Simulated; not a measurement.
**SiTe2: the effect of exact exchange**

Crystal: SiTe2.

```
CELL_PARAMETERS angstrom
3.80047 0.00000 0.00000
-1.90024 3.29130 0.00000
0.00000 0.00000 7.07909
ATOMIC_POSITIONS crystal
Te 0.66667 0.33333 0.22659
Te 0.33333 0.66667 0.77341
Si 0.00000 0.00000 0.00000
```

The cell comes from a database or a generator and needn't be the stable form of this composition.

Alike in all runs:

```yaml
Program: an electronic-structure code
Task: single point
Functional: HSE06 form with a typed share of exact exchange
Potentials_or_basis: built-in PAW
Cutoff: "420 eV (not typed: the program's choice for these potentials)"
k_mesh: 4 × 4 × 2
Occupations: fermi-dirac, width 0.05 eV
Spin: no spin polarisation
```

Problem. One run gave: pressure -1.8 GPa; largest force 0.44 eV/Å. Which exact exchange did it use?
A. 0.25
B. 0.4
C. 0.5
D. 0.3

Solution. B.

```csv
exact exchange,pressure (GPa),largest force (eV/Å)
0.25,-0.7,0.24
0.3,-1.1,0.30
0.4,-1.8,0.44
0.5,-2.6,0.85
```

Caveats: all runs use coarse meshes; the PAW data sets come from PBE, with cores solved anew for the run's functional, which leaves a small shift of forces and pressure; the thresholds are loose for stress.

Cost: 4 timed runs behind this (inputs of 3 atoms) took 11 to 14 s of wall time each, on 2 threads of Arm Neoverse V2. Launch command: `dft run input.yaml --threads 2 --pin off --max-ram 5632MiB --backend cpu --events-out ev --progress --plain --runs-dir out`. The hosts were shared, so the times are rough. The program was a development build.
